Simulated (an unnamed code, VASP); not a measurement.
**One calculation of TiC, two programs**

```xyz
4
Lattice="0.0000 -2.1665 -2.1665 0.0000 2.1665 -2.1665 4.3329 0.0000 0.0000" Properties=species:S:1:pos:R:3 pbc="T T T"
Ti    2.1665    0.0000   -2.1665
Ti    0.0000    0.0000   -4.3329
C     0.0000    0.0000   -2.1665
C     2.1665    0.0000    0.0000
```

Alike in both runs: task single point; functional PBE; k mesh 12 × 12 × 8; occupations gaussian, width 0.15 eV; no spin polarisation.

|  | VASP | unnamed code |
| --- | --- | --- |
| version | VASP 6.6.1 | unnamed code |
| potentials or method | VASP PAW PBE potentials, release 64 (Ti_sv, C) | scalar-relativistic, plane waves, PAW |
| plane-wave cutoff (eV) | 520 | 420 |
| valence electrons in the cell | 32 | 32 |

VASP gave:

* gap on the k mesh at the Fermi level (eV): none
* pressure (GPa): 0.2

Q: Estimate the unnamed code's values.

A: gap on the k mesh at the Fermi level (eV): none; pressure (GPa): 0.0.

A gap of «none» marks a metal or a gap that the smearing closes. With one functional, cell and mesh, what is left measures potentials, basis and numerics.

Caveats: the run breaks the cell's symmetry a little (VASP).

Time and hardware:

|  | VASP | unnamed code |
| --- | --- | --- |
| wall time | not given | 2.5 s |
| run on | 1 core | 2 threads |
| processor | Intel Xeon 6975P-C (Granite Rapids) | Intel Xeon Platinum 8488C (Sapphire Rapids) |
| launch command | `mpirun -np 1 vasp_std > vasp.out` | `dft run input.yaml --threads 2 --pin off --max-ram 5120MiB --backend cpu --events-out ev --progress --plain --runs-dir out` |

Each run was timed once on a host shared with other jobs, which can slow it. A time includes anything else that the run computed. The unnamed code was a development build.
